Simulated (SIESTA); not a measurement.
Crystal: MgMn2O4.

```
Mn Mg O
1.0
     3.04419    0.00000    0.00000
    -0.15734    5.33994    0.00000
    -1.04140   -0.82398    5.52748
Mn Mg O
2 1 4
Direct
  0.55654 0.50402 0.03966
  0.98709 0.99498 0.97201
  0.24626 0.41748 0.57260
  0.82538 0.59093 0.76481
  0.43044 0.16063 0.81810
  0.54589 0.86286 0.14588
  0.15087 0.38303 0.22706
```

The cell comes from a database or a generator and needn't be the stable form of this composition.

* Program: SIESTA 5.4.2
* Task: single point
* Functional: PBEsol
* Potentials or basis: PseudoDojo 0.4 standard (PBEsol files)
* Basis: DZP (energy shift 0.003 Ry; two zetas on semicore shells)
* Grid cutoff: 800 Ry
* Energy shift: 0.003 Ry
* k mesh: 9 × 5 × 5
* Occupations: fermi-dirac, width 0.05 eV
* Spin: collinear spin, ferromagnetic start
* Starting moments: [4.0, 4.0, 0.0, 0.0, 0.0, 0.0, 0.0] μB

On this cell: pressure -6.6 GPa; largest force 0.754 eV/Å; net moment 8.00 μB per cell; site moments Mn +3.79, +3.96; Mg +0.02; O +0.10, -0.01, -0.02, +0.16 μB; band gap on the k mesh 0.21 eV, indirect (least direct gap 0.43 eV).

The same run follows on a disturbed copy (atoms moved at random, drawn with an rms of 0.05 Å):

```xyz
7
Lattice="3.0442 0.0000 0.0000 -0.1573 5.3399 0.0000 -1.0414 -0.8240 5.5275" Properties=species:S:1:pos:R:3 pbc="T T T"
Mn    1.5712    2.6847    0.1872
Mn    1.8376    4.4781    5.3588
Mg    0.0968    1.7111    3.1735
O     1.6333    2.5072    4.2486
O     0.4410    0.1608    4.5531
O     1.3865    4.4893    0.8035
O     0.1809    1.8396    1.2756
```

**Question.** What does the disturbed cell give?

**Answer.** The energy moves by +6.5 meV/atom; pressure -6.1 GPa; largest force 1.415 eV/Å; net moment 8.00 μB per cell; site moments Mn +3.78, +3.95; Mg +0.02; O +0.12, -0.01, -0.02, +0.15 μB; band gap on the k mesh 0.29 eV, indirect (least direct gap 0.46 eV).

Forces in eV/Å, atoms in the order of the input:
```
Mn  -0.062 -0.710  1.222
Mn   0.071  0.418  0.300
Mg  -0.042  0.037 -0.178
O   -0.066  0.023  0.147
O    0.030  0.211  0.147
O   -0.068 -0.411 -0.511
O    0.137  0.434 -1.128
```

Stress tensor (GPa, compression positive):
```
-8.07 -0.26  0.58
-0.26 -7.52 -0.12
 0.58 -0.12 -2.60
```

Caveats: short orbitals over semicore shells can move pressures by several GPa; an odd mesh through Γ misses points on the zone boundary, where band edges often lie; the basis of atomic orbitals isn't converged, which shifts pressures, moduli and gaps; only a ferromagnetic start was run, and an antiferromagnetic order may lie lower in energy.

Cost: of two timed runs behind this (PBEsol single point; inputs of 7 atoms), the shorter needed 3.3 min of wall time and the longer 3.4 min, on one thread of Arm Neoverse V1. Launch command: `siesta < MgMn2O4.fdf > MgMn2O4.out 2>&1`. The hosts were shared with other jobs, which can slow a run.
